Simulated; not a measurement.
**ZnF2: a prediction, then the measurements**

Computed with DFT PBE, scalar-relativistic, plane waves, PAW.

Settings: cutoff 420 eV, Γ-centred mesh 6×6×8 on the computed 6-atom cell, Gaussian smearing of 0.02 eV; no spin polarisation.

Relaxed structure:

```
Zn F
1.0
     4.79943    0.00000    0.00000
     0.00000    4.79943    0.00000
     0.00000    0.00000    3.17625
Zn F
2 4
Direct
  0.00000 0.00000 0.00000
  0.50000 0.50000 0.50000
  0.69571 0.30429 0.00000
  0.80429 0.80429 0.50000
  0.30429 0.69571 0.00000
  0.19571 0.19571 0.50000
```

| Property | Result |
| --- | --- |
| Space group | P4_2/mnm (No. 136) |
| Volume per atom | 82.3 bohr³ |
| Formation energy from the elements' standard states (uncorrected) | -2.293 eV/atom |
| Kohn–Sham band gap | 3.52 eV, indirect from R to Γ |
| Orbital (Löwdin) character of the top 1 eV of the valence band | F 2p 67 %, Zn 3d 32 % |
| Orbital (Löwdin) character of the lowest 1 eV of the conduction band | Zn 4s 75 %, F 2s 15 %, F 2p 8 % |
| Electron masses at the edge by direction of the standard setting (m_e; one valley, along these axes only; no spin-orbit coupling) | x: 0.45; y: 0.45; z: 0.41 |
| Hole masses at the edge by direction of the standard setting (m_e; one valley, along these axes only; no spin-orbit coupling) | x: 1.8, 1.8; y: 1.1, 1.1; z: 3.6, 3.6 |
| Bader charge by site (e) | Zn (2 in the cell) 1.48, F (4 in the cell) -0.74 |

**Against measurements.**

Measured lattice constant a of ZnF2: 4.7034 Å (a printed reference work (textbook)). This calculation gives 4.799 Å (+2.0 %). Against the measured lattice constant c of ZnF2, 3.134 Å (quoted in “High-pressure phase transitions of zinc difluoride up to 55 GPa”, 2019, arxiv:1912.01850), the calculated 3.176 Å is off by +1.3 %. The calculation is for 0 K without zero-point motion.

It comes from a database structure that was distorted and then relaxed. Kohn–Sham gaps at this level usually fall short of measured ones. Löwdin shares on free-atom orbitals overweight diffuse shells in the empty bands.

Wall times with 6 atoms in the input, where recorded: PBE cell relaxation, 64 s; PBE single point, 2.6 min. They ran on one thread of Intel Xeon at 2.5 GHz (Skylake/Cascade Lake). Launch command: `dft run input.yaml --threads 1 --pin off --max-ram 2560MiB --backend cpu --events-out ev --progress --plain --runs-dir out`. Each time covers all that its run computed. The hosts were shared, so the times are rough. The program was a development build.
